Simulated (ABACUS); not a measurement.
A run of ABACUS 3.10.1:

Contents of INPUT:

```
INPUT_PARAMETERS
suffix              BaO
calculation         scf
basis_type          pw
pseudo_dir          ./
symmetry            1
dft_functional      pbe
ecutwfc             84
pseudo_rcut         10
nspin               1
nbands              12
ks_solver           dav
smearing_method     fd
smearing_sigma      0.00367493
scf_thr             1e-08
scf_nmax            100
mixing_type         broyden
mixing_beta         0.7
cal_force           1
cal_stress          1
kpar                4
```

STRU

```
ATOMIC_SPECIES
Ba 137.3270 Ba.upf
O 15.9990 O.upf

LATTICE_CONSTANT
1.8897261246

LATTICE_VECTORS
0.0000000000 2.7500000000 2.7500000000
2.7500000000 0.0000000000 2.7500000000
2.7500000000 2.7500000000 0.0000000000

ATOMIC_POSITIONS
Direct

Ba
0.0
1
0.0000000000 0.0000000000 0.0000000000 1 1 1

O
0.0
1
0.5000000000 0.5000000000 0.5000000000 1 1 1
```

KPT

```
K_POINTS
0
Gamma
8 8 8 0 0 0
```

Potentials or basis: PseudoDojo NC SR 0.4.1 PBE standard, plane waves.

Command:

```sh
$ OMP_NUM_THREADS=1 mpirun -np 4 abacus > log
```

Hardware: 4 MPI ranks on Intel(R) Xeon(R) CPU @ 2.60GHz (Ice Lake), on a shared host.

How long does it take, and how much memory?

Wall time 8.7 s on 4 MPI ranks on Intel(R) Xeon(R) CPU @ 2.60GHz (Ice Lake), with other jobs on the host, peak memory 0.36 GiB a rank. Counts: scf iterations 10, k points 29, bands 12, ranks 4.
